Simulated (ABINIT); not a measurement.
# HgS (F-43m) in ABINIT: a series of runs

One crystal, HgS, is run at these levels: OLYP, PBEsol, PBE, revPBE+D3; tasks: band structure, equation of state.

Program: ABINIT 10.8.3 (patched build). These are calculated values, not measurements. Logs are shortened: lines on timing, memory, paths and dates and some standing lists are left out, and cuts for length are marked. The log counts tension as positive stress, the text compression.

## 1. The structure

The structure is cubic, space group F-43m (No. 216). The conventional cell has a = 5.852 Å, b = 5.852 Å, c = 5.852 Å, α = 90.00°, β = 90.00°, γ = 90.00°. Hg (site symmetry -43m) is surrounded by 4 S at 2.53 Å. S (site symmetry -43m) has 4 Hg at 2.53 Å as nearest neighbours.

Measurements of this composition are mostly on another form, of space group No. 152.

## 2. Band structure, OLYP

Contents of run.abi:

```
# Datasets: ground state, then fixed potential
ndtset 2

# Pseudopotentials
pp_dirpath "./"
pseudos "Hg.upf, S.upf"

# Structure
acell 4.1377767515 4.1377767515 4.1377767515 Angstrom
rprim
     0.0000000000     0.7071067812     0.7071067812
     0.7071067812     0.0000000000     0.7071067812
     0.7071067812     0.7071067812     0.0000000000
ntypat 2
znucl 80 16
natom 2
typat 1 2
xred
     0.0000000000     0.0000000000     0.0000000000
     0.7500000000     0.7500000000     0.7500000000

# Plane-wave basis
ecut 33.0

# Exchange and correlation
ixc -110131

# Bands and occupations
occopt 3
tsmear 0.05 eV

# SCF cycle
nstep 100

# Output
iomode 3
prtwf 0
prteig 0
prtebands 0
prtden1 1
prtvha1 1
prtvclmb1 1
prtpot1 1
prtelf1 1

# Dataset 1
kptopt1 1
ngkpt1 8 8 8
nshiftk1 1
shiftk1 0.0 0.0 0.0
nband1 17
tolvrs1 1.0e-10

# Dataset 2: bands along G-X-W-K-G-L-U-W-L-K
iscf2 -2
getden2 1
nband2 21
nbdbuf2 2
tolwfr2 1.0e-12
kptopt2 -9
ndivsm2 6
prteig2 1
kptbounds2
     0.0000000000     0.0000000000     0.0000000000
     0.5000000000     0.0000000000     0.5000000000
     0.5000000000     0.2500000000     0.7500000000
     0.3750000000     0.3750000000     0.7500000000
     0.0000000000     0.0000000000     0.0000000000
     0.5000000000     0.5000000000     0.5000000000
     0.6250000000     0.2500000000     0.6250000000
     0.5000000000     0.2500000000     0.7500000000
     0.5000000000     0.5000000000     0.5000000000
     0.3750000000     0.3750000000     0.7500000000
```

Potentials or basis: PseudoDojo NC SR PBE v0.4.1 standard.

On the command line:

```console
abinit run.abi > log 2>&1
```

run.abo:

```text
.Version 10.8.3 of ABINIT
 DATASET    1 : space group F-4 3 m (#216); Bravais cF (face-center cubic)
================================================================================
 Values of the parameters that define the memory need for DATASET  1.
     intxc =       0    ionmov =       0      iscf =       7    lmnmax =       7
     lnmax =       7     mgfft =      45  mpssoang =       4    mqgrid =    3001
     natom =       2  nloc_mem =       1    nspden =       1   nspinor =       1
    nsppol =       1      nsym =      24    n1xccc =    2501    ntypat =       2
    occopt =       3   xclevel =       2
       mpw =        3080          nfft =       91125          nkpt =          29
================================================================================
================================================================================

 DATASET    2 : space group F-4 3 m (#216); Bravais cF (face-center cubic)
================================================================================
 Values of the parameters that define the memory need for DATASET  2.
     intxc =       0    ionmov =       0      iscf =      -2    lmnmax =       7
     lnmax =       7     mgfft =      45  mpssoang =       4    mqgrid =    3001
     natom =       2  nloc_mem =       1    nspden =       1   nspinor =       1
    nsppol =       1      nsym =      24    n1xccc =    2501    ntypat =       2
    occopt =       3   xclevel =       2
       mpw =        3101          nfft =       91125          nkpt =         103
================================================================================
================================================================================

--------------------------------------------------------------------------------
------------- Echo of variables that govern the present computation ------------
--------------------------------------------------------------------------------
 -outvars: echo values of preprocessed input variables --------
            acell      7.8192648305E+00  7.8192648305E+00  7.8192648305E+00 Bohr
              amu      2.00590000E+02  3.20660000E+01
             ecut      3.30000000E+01 Hartree
           getden1          0
           getden2          1
             iscf1          7
             iscf2         -2
                       outvar_i_n : Printing only first  50 k-points.
              ixc     -110131
           jdtset        1    2
                       outvar_i_n : Printing only first  50 k-points.
           kptopt1          1
           kptopt2         -9
         kptrlatt        8    0    0      0    8    0      0    0    8
          kptrlen1     6.25541186E+01
          kptrlen2     3.00000000E+01
            natom           2
            nband1         17
            nband2         21
           nbdbuf1          0
           nbdbuf2          2
           ndtset           2
           ndivsm1          0
           ndivsm2          6
            ngfft          45      45      45
             nkpt1         29
             nkpt2        103
            nstep         100
             nsym          24
           ntypat           2
           occopt           3
        prtebands           0
           prteig1          0
           prteig2          1
           prtelf1          1
           prtelf2          0
           prtpot1          1
           prtpot2          0
         prtvclmb1          1
         prtvclmb2          0
           prtvha1          1
           prtvha2          0
            prtwf           0
            rprim      0.0000000000E+00  7.0710678120E-01  7.0710678120E-01
                       7.0710678120E-01  0.0000000000E+00  7.0710678120E-01
                       7.0710678120E-01  7.0710678120E-01  0.0000000000E+00
           shiftk1     0.00000000E+00  0.00000000E+00  0.00000000E+00
           shiftk2     5.00000000E-01  5.00000000E-01  5.00000000E-01
          spgroup         216
           tolvrs1     1.00000000E-10
           tolvrs2     0.00000000E+00
           tolwfr1     0.00000000E+00
           tolwfr2     1.00000000E-12
[... 218 lines left out ...]
 Non-SCF case, kpt    1 (  0.00000  0.00000  0.00000), residuals and eigenvalues=
  8.74E-13  3.49E-13  2.05E-13  9.22E-13  9.20E-13  5.54E-13  2.96E-13  3.49E-13
  4.84E-13  2.46E-13  5.85E-13  3.70E-13  5.73E-13  2.36E-13  5.45E-13  3.71E-13
  6.52E-13  8.30E-13  4.80E-13  4.39E-12  8.51E-13
 -4.0198E+00 -2.1201E+00 -2.1201E+00 -2.1201E+00 -2.9006E-01 -6.8518E-02
 -6.8518E-02 -6.8518E-02 -3.6456E-02 -3.6456E-02  1.9071E-01  1.9437E-01
  1.9437E-01  1.9437E-01  4.2436E-01  4.2436E-01  4.2436E-01  5.9405E-01
  6.2056E-01  6.2056E-01  7.0122E-01
 Non-SCF case, kpt    2 (  0.02941  0.00000  0.02941), residuals and eigenvalues=
  2.70E-13  3.54E-13  2.65E-13  5.20E-13  5.56E-13  2.82E-13  3.29E-13  8.87E-13
  2.06E-13  2.10E-13  3.14E-13  5.56E-13  9.67E-13  2.72E-13  7.17E-13  8.02E-13
  3.52E-13  4.59E-13  9.15E-13  2.41E-12  3.46E-09
 -4.0198E+00 -2.1201E+00 -2.1201E+00 -2.1201E+00 -2.8986E-01 -6.8512E-02
 -6.8372E-02 -6.8372E-02 -3.6519E-02 -3.6409E-02  1.8044E-01  1.9354E-01
[... 796 lines left out ...]
  1.65E-13  2.08E-13  8.87E-13  3.83E-13  4.59E-13  7.51E-13  3.43E-13  4.36E-13
  5.99E-13  2.84E-13  9.11E-13  1.07E-07  2.38E-04
 -4.0198E+00 -2.1202E+00 -2.1202E+00 -2.1202E+00 -2.6603E-01 -5.8199E-02
 -5.1301E-02 -4.1909E-02 -3.3989E-02 -1.3463E-02  1.0656E-02  9.4784E-02
  1.3103E-01  3.2272E-01  3.9050E-01  5.0927E-01  5.1039E-01  5.5092E-01
  6.2521E-01  6.9801E-01  7.3798E-01
 Non-SCF case, kpt  103 (  0.37500  0.37500  0.75000), residuals and eigenvalues=
  3.02E-13  2.91E-13  6.01E-13  3.62E-13  5.23E-13  3.40E-13  4.13E-13  8.41E-13
  2.24E-13  3.36E-13  4.40E-13  7.38E-13  2.97E-13  4.86E-13  9.61E-13  3.07E-13
  6.69E-13  7.19E-13  7.56E-13  3.04E-08  2.00E-05
 -4.0198E+00 -2.1202E+00 -2.1202E+00 -2.1202E+00 -2.6569E-01 -5.8195E-02
 -5.0384E-02 -4.2896E-02 -3.3620E-02 -1.2147E-02  9.9378E-03  9.4619E-02
  1.2782E-01  3.2372E-01  3.8450E-01  5.1638E-01  5.1863E-01  5.4615E-01
  6.2843E-01  6.9602E-01  7.2552E-01

--- !ResultsGS
iteration_state: {dtset: 2, }
comment   : Summary of ground state results
lattice_vectors:
- [  0.0000000,   5.5290552,   5.5290552, ]
- [  5.5290552,   0.0000000,   5.5290552, ]
- [  5.5290552,   5.5290552,   0.0000000, ]
lattice_lengths: [   7.81926,    7.81926,    7.81926, ]
lattice_angles: [ 60.000,  60.000,  60.000, ] # degrees, (23, 13, 12)
lattice_volume:   3.3805142E+02
convergence: {deltae:  0.000E+00, res2:  0.000E+00, residm:  9.990E-13, diffor:  0.000E+00, }
etotal    :  -1.78104982E+02
entropy   :   0.00000000E+00
fermie    :   1.96650018E-01
cartesian_stress_tensor: null
pressure_GPa: null
xred      :
- [  0.0000E+00,   0.0000E+00,   0.0000E+00, Hg]
- [  7.5000E-01,   7.5000E-01,   7.5000E-01,  S]
cartesian_forces: null
force_length_stats: {min: null, max: null, mean: null, }
...

 Integrated electronic density in atomic spheres:
 ------------------------------------------------
 Atom  Sphere_radius  Integrated_density
    1        2.00000         16.54253715
    2        2.00000          3.91680379
================================================================================

 ----iterations are completed or convergence reached----

 Mean square residual over all n,k,spin=   51.070E-14; max=  99.897E-14
 reduced coordinates (array xred) for    2 atoms
       0.000000000000      0.000000000000      0.000000000000
       0.750000000000      0.750000000000      0.750000000000

 cartesian coordinates (angstrom) at end:
    1      0.00000000000000     0.00000000000000     0.00000000000000
    2      4.38877500011604     4.38877500011604     4.38877500011604
 length scales=  7.819264830483  7.819264830483  7.819264830483 bohr
              =  4.137776751500  4.137776751500  4.137776751500 angstroms
 Eigenvalues (hartree) for nkpt= 103  k points:
 kpt#   1, nband= 21, wtk=  1.00000, kpt=  0.0000  0.0000  0.0000 (reduced coord)
  -4.01984   -2.12015   -2.12015   -2.12015   -0.29006   -0.06852   -0.06852   -0.06852
  -0.03646   -0.03646    0.19071    0.19437    0.19437    0.19437    0.42436    0.42436
   0.42436    0.59405    0.62056    0.62056    0.70122
 kpt#   2, nband= 21, wtk=  1.00000, kpt=  0.0294  0.0000  0.0294 (reduced coord)
  -4.01984   -2.12015   -2.12015   -2.12015   -0.28986   -0.06851   -0.06837   -0.06837
  -0.03652   -0.03641    0.18044    0.19354    0.19354    0.20479    0.42247    0.42534
   0.42534    0.59712    0.61677    0.62049    0.70239
 kpt#   3, nband= 21, wtk=  1.00000, kpt=  0.0588  0.0000  0.0588 (reduced coord)
  -4.01984   -2.12015   -2.12015   -2.12015   -0.28925   -0.06849   -0.06794   -0.06794
  -0.03671   -0.03627    0.16871    0.19111    0.19111    0.21696    0.41722    0.42823
   0.42823    0.60455    0.60826    0.62030    0.70549
 kpt#   4, nband= 21, wtk=  1.00000, kpt=  0.0882  0.0000  0.0882 (reduced coord)
  -4.01984   -2.12015   -2.12015   -2.12015   -0.28827   -0.06842   -0.06721   -0.06721
  -0.03700   -0.03605    0.15706    0.18722    0.18722    0.22924    0.40960    0.43292
   0.43292    0.59312    0.62000    0.62003    0.71059
 kpt#   5, nband= 21, wtk=  1.00000, kpt=  0.1176  0.0000  0.1176 (reduced coord)
[... 381 lines left out ...]
  -0.03435   -0.01710    0.01116    0.10348    0.13908    0.31582    0.40340    0.49024
   0.49219    0.57333    0.62329    0.68473    0.73667
 kpt# 101, nband= 21, wtk=  1.00000, kpt=  0.4000  0.4000  0.7000 (reduced coord)
  -4.01984   -2.12017   -2.12016   -2.12015   -0.26659   -0.05838   -0.05254   -0.04102
  -0.03423   -0.01540    0.01142    0.09774    0.13485    0.32023    0.39675    0.49958
   0.50103    0.56119    0.62347    0.69338    0.74502
 kpt# 102, nband= 21, wtk=  1.00000, kpt=  0.3875  0.3875  0.7250 (reduced coord)
  -4.01984   -2.12017   -2.12016   -2.12016   -0.26603   -0.05820   -0.05130   -0.04191
  -0.03399   -0.01346    0.01066    0.09478    0.13103    0.32272    0.39050    0.50927
   0.51039    0.55092    0.62521    0.69801    0.73798
 kpt# 103, nband= 21, wtk=  1.00000, kpt=  0.3750  0.3750  0.7500 (reduced coord)
  -4.01984   -2.12017   -2.12016   -2.12016   -0.26569   -0.05819   -0.05038   -0.04290
  -0.03362   -0.01215    0.00994    0.09462    0.12782    0.32372    0.38450    0.51638
   0.51863    0.54615    0.62843    0.69602    0.72552

== END DATASET(S) ==============================================================
================================================================================

 -outvars: echo values of variables after computation  --------
            acell      7.8192648305E+00  7.8192648305E+00  7.8192648305E+00 Bohr
           etotal1    -1.7810498203E+02
            fcart1    -0.0000000000E+00 -0.0000000000E+00 -0.0000000000E+00
                      -0.0000000000E+00 -0.0000000000E+00 -0.0000000000E+00
            rprim      0.0000000000E+00  7.0710678120E-01  7.0710678120E-01
                       7.0710678120E-01  0.0000000000E+00  7.0710678120E-01
                       7.0710678120E-01  7.0710678120E-01  0.0000000000E+00
           strten1    -1.9422046999E-04 -1.9422046999E-04 -1.9422046999E-04
                       0.0000000000E+00  0.0000000000E+00  0.0000000000E+00
           xangst      0.0000000000E+00  0.0000000000E+00  0.0000000000E+00
                       4.3887750001E+00  4.3887750001E+00  4.3887750001E+00
             xred      0.0000000000E+00  0.0000000000E+00  0.0000000000E+00
                       7.5000000000E-01  7.5000000000E-01  7.5000000000E-01
 Calculation completed.
```

It took 3.9 min on 1 thread of Arm Neoverse V1, shared host; peak memory 0.18 GiB.

Results:

```
Free energy                                           : -4846.4835 eV
Pressure                                              : 5.7 GPa
Band gap on the k mesh                                : none (metal or under the smearing width)
Valence electrons inside the program's atomic spheres : Hg 16.54; S 3.92
```

Levels at the corners of the path, in eV from the Fermi level:
| point | band 11 | band 12 | band 13 | band 14 | band 15 | band 16 |
| --- | --- | --- | --- | --- | --- | --- |
| Γ | -0.16 | -0.06 | -0.06 | -0.06 | 6.20 | 6.20 |
| X | -4.87 | -2.30 | -2.30 | 3.35 | 3.94 | 9.16 |
| W | -5.13 | -2.71 | -2.28 | 3.84 | 5.74 | 7.09 |
| K | -5.08 | -2.78 | -1.87 | 3.46 | 5.11 | 8.70 |
| Γ | -0.16 | -0.06 | -0.06 | -0.06 | 6.20 | 6.20 |
| L | -5.38 | -1.00 | -1.00 | 1.83 | 6.96 | 6.96 |
| U | -5.08 | -2.78 | -1.87 | 3.46 | 5.11 | 8.70 |
| W | -5.13 | -2.71 | -2.28 | 3.84 | 5.74 | 7.09 |
| L | -5.38 | -1.00 | -1.00 | 1.83 | 6.96 | 6.96 |
| K | -5.08 | -2.78 | -1.87 | 3.46 | 5.11 | 8.70 |

Caveat: the potentials were made for another functional, which shifts forces and pressure; spin-orbit coupling is left out, which moves the levels of the heavy elements.

## 3. Band structure, PBEsol

run.abi: that of step 2 with these lines changed.

```diff
@@ -5,6 +5,6 @@
 pp_dirpath "./"
-pseudos "Hg.upf, S.upf"
+pseudos "Hg.GGA_PBE-JTH.xml, S.GGA_PBE-JTH.xml"
 
 # Structure
-acell 4.1377767515 4.1377767515 4.1377767515 Angstrom
+acell 7.8192648251 7.8192648251 7.8192648251
 rprim
@@ -22,6 +22,7 @@
 # Plane-wave basis
-ecut 33.0
+ecut 20.0
+pawecutdg 40.0
 
 # Exchange and correlation
-ixc -110131
+ixc -116133
 
@@ -29,3 +30,3 @@
 occopt 3
-tsmear 0.05 eV
+tsmear 0.00183747
 
@@ -40,6 +41,2 @@
 prtden1 1
-prtvha1 1
-prtvclmb1 1
-prtpot1 1
-prtelf1 1
 
@@ -50,4 +47,4 @@
 shiftk1 0.0 0.0 0.0
-nband1 17
-tolvrs1 1.0e-10
+nband1 13
+tolvrs1 1.0e-9
 
@@ -56,3 +53,3 @@
 getden2 1
-nband2 21
+nband2 17
 nbdbuf2 2
@@ -60,4 +57,5 @@
 kptopt2 -9
-ndivsm2 6
+ndivsm2 8
 prteig2 1
+prtvol2 -3
 kptbounds2
```

Potentials or basis: JTH PAW PBE v2.0.

On the command line:

```console
abinit run.abi > log 2>&1
```

It took 2.5 min on 1 thread of Arm Neoverse V1, shared host; peak memory 0.16 GiB.

It converged, with:

* Free energy: -1430.5357 eV
* Pressure: 1.0 GPa
* Band gap on the k mesh: none (metal or under the smearing width)
* Valence electrons inside the program's atomic spheres: Hg 9.98; S 3.51

Levels at the corners of the path, in eV from the Fermi level:
| point | band 7 | band 8 | band 9 | band 10 | band 11 | band 12 |
| --- | --- | --- | --- | --- | --- | --- |
| Γ | -0.62 | -0.06 | -0.06 | -0.06 | 5.84 | 5.84 |
| X | -4.98 | -2.43 | -2.43 | 3.09 | 3.22 | 8.32 |
| W | -5.27 | -2.94 | -2.43 | 3.73 | 5.13 | 6.58 |
| K | -5.22 | -2.99 | -1.97 | 3.20 | 4.55 | 7.92 |
| Γ | -0.62 | -0.06 | -0.06 | -0.06 | 5.84 | 5.84 |
| L | -5.66 | -1.05 | -1.05 | 1.44 | 6.59 | 6.59 |
| U | -5.22 | -2.99 | -1.97 | 3.20 | 4.55 | 7.92 |
| W | -5.27 | -2.94 | -2.43 | 3.73 | 5.13 | 6.58 |
| L | -5.66 | -1.05 | -1.05 | 1.44 | 6.59 | 6.59 |
| K | -5.22 | -2.99 | -1.97 | 3.20 | 4.55 | 7.92 |

Caveat: the PAW data sets were made with another functional, which shifts forces and pressure a little; spin-orbit coupling is left out, which moves the levels of the heavy elements.

(Continued in part 2 of 2.)
